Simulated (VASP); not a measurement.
MgTe in VASP: convergence with empty bands

MgTe:

```
Te Mg
1.0
     4.52000    0.00000    0.00000
    -2.26000    3.91443    0.00000
     0.00000    0.00000    7.33000
Te Mg
2 2
Direct
  0.66539 0.32836 0.88747
  0.32945 0.66168 0.38295
  0.66774 0.33583 0.49683
  0.33499 0.66894 0.00184
```

The cell isn't the ideal one: atoms moved at random, drawn with an rms of 0.02 Å.

| Quantity | Value |
| --- | --- |
| Program | VASP 6.6.1 |
| Task | single point |
| Functional | r2SCAN |
| Potentials or basis | VASP PAW PBE potentials, release 64 (Te, Mg) |
| Cutoff | 520 eV |
| k mesh | 5 × 5 × 3 |
| Occupations | gaussian, width 0.02 eV |
| Spin | no spin polarisation |

These are the settings of the first run; the series varies empty bands, with any setting tied to it.

Hardware: 1 thread of AMD EPYC 7R43 64-Core Processor (Zen 3), on a shared host.

| empty bands | energy less the tightest run, at zero smearing (meV/atom) | SCF cycles | CPU time (s) | peak memory (GiB) |
| --- | --- | --- | --- | --- |
| 3 | 0.00 | 22 | 690 | 0.24 |
| 4 | 0.00 | 23 | 560 | 0.25 |
| 6 | 0.01 | 19 | 590 | 0.26 |
| 10 | 0.00 | 26 | 930 | 0.26 |

Against the tightest run, the energy stays within 1 meV/atom from 3 on. The tightest run that finished is the yardstick and may itself not be fully converged.
